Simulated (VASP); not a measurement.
# Plane-wave cutoff (eV) for one kind of calculation, how far the need varies

VASP 6.6.1, self-consistent run with PBE. Wanted: energy within 10 meV/atom; forces within 0.05 eV/Å.

Each entry is the loosest tested value from which on all tighter ones lie within half of the tolerance of the tightest run of that material's series.

| Material | Energy: plane-wave cutoff (eV) | Forces: plane-wave cutoff (eV) |
|---|---|---|
| Cs₂AgBiBr₆ (P1) | 250 | ≤ 220 |
| Sc (P1) | 260 | ≤ 200 |
| Pt₃Ti (P4mm) | 280 | ≤ 220 |
| Zn (P-3m1) | 280 | 280 |
| Mg₂Ge (P1) | 310 | ≤ 280 |
| SrO (P1) | 460 | ≤ 360 |
| HfO₂ (P1) | 460 | 400 |
| LiCl (P1) | 500 | ≤ 450 |

A ≤ means that even the loosest run tried was enough; a > means that the value before the tightest run was still off, so the need isn't settled.

Space groups are those of the cells as run; some cells were distorted on purpose.

Run times: 8 timed runs behind this (PBE relaxation; inputs of 2 to 36 atoms) needed 4.1 to 41 min of wall time each (median 19 min), on 2 to 8 MPI ranks of various AMD EPYC and Intel Xeon processors. The hosts were shared with other jobs.
